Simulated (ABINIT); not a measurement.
Runs of ABINIT 10.8.3 (patched build) on NdSb. It takes space group Fm-3m (No. 225, cubic). The conventional cell has a = 6.338 Å, b = 6.338 Å, c = 6.338 Å, α = 90.00°, β = 90.00°, γ = 90.00°. Nd (site symmetry m-3m) has 6 Sb at 3.17 Å as nearest neighbours. Sb (site symmetry m-3m) is surrounded by 6 Nd at 3.17 Å. 

```tsv
task	level	potentials or basis	U	cell	k mesh	cutoff (eV)	cutoff smearing ecutsm (Ha)	stop of the response cycle (tolvrs)	acoustic sum rule (asr)	fine-grid cutoff	double counting (usepawu)	gap on the mesh (eV)	pressure (GPa)	moment (μB)
phonons	LDA	JTH PAW LDA v2.0	-	cell relaxed at zero pressure by an earlier run	4 × 4 × 4, with 4 shifts	544	0.5	1e-08	1	1088.46 eV	-	-	-0.4	3.06
single point	LDA-PZ+U	JTH PAW LDA v2.0 sp	Nd f U = 5 eV, J = 0.7 eV	as given	5 × 5 × 5	544	-	-	-	1088.46 eV	2	none	-2.0	(a)
single point	LDA	JTH PAW LDA v2.0	-	cell relaxed	5 × 5 × 5	544	-	-	-	1088.46 eV	-	none	(b)	3.08
single point	PBEsol	JTH PAW PBE v2.0	-	as given	5 × 5 × 5	408	-	-	-	816.342 eV	-	none	-	3.09
relaxation of cell and atoms	LDA	JTH PAW LDA v2.0	-	relaxed	5 × 5 × 5	544	0.5	-	-	1088.46 eV	-	none	0.0	3.09
```

Alike in all rows: spin collinear, ferromagnetic start; smearing fermi-dirac 0.05 eV.

Task: Fill in the values left out.

Result: (a) 3.00; (b) 0.1.

Caveats: the magnetic or orbital state may not be the lowest; spin-orbit coupling is left out, which moves the levels of the heavy elements; without U or exact exchange the f levels are misplaced, which can close gaps and shift moments and volumes (some runs); the mesh is coarse for a metal's response (some runs); this set keeps more shells in the core, which shifts pressures and gaps (some runs); the PAW data sets were made with another functional, which shifts forces and pressure a little (some runs).

A k mesh can miss the band edges, and the runs leave out spin-orbit coupling on Nd, Sb.

A gap of «none» marks a metal or a gap under the smearing width.

The runs don't all hold the same shells in valence.

Wall times: LDA single point (2 atoms), 55 s; LDA-PZ+U single point (2 atoms), 71 s; PBEsol single point (2 atoms), 73 s; LDA cell relaxation (2 atoms), 5.8 min; LDA phonon run, 24 min. They ran on one thread of various AMD EPYC and Arm Neoverse processors. Each time covers all that its run computed. The hosts were shared with other jobs, which can slow a run.
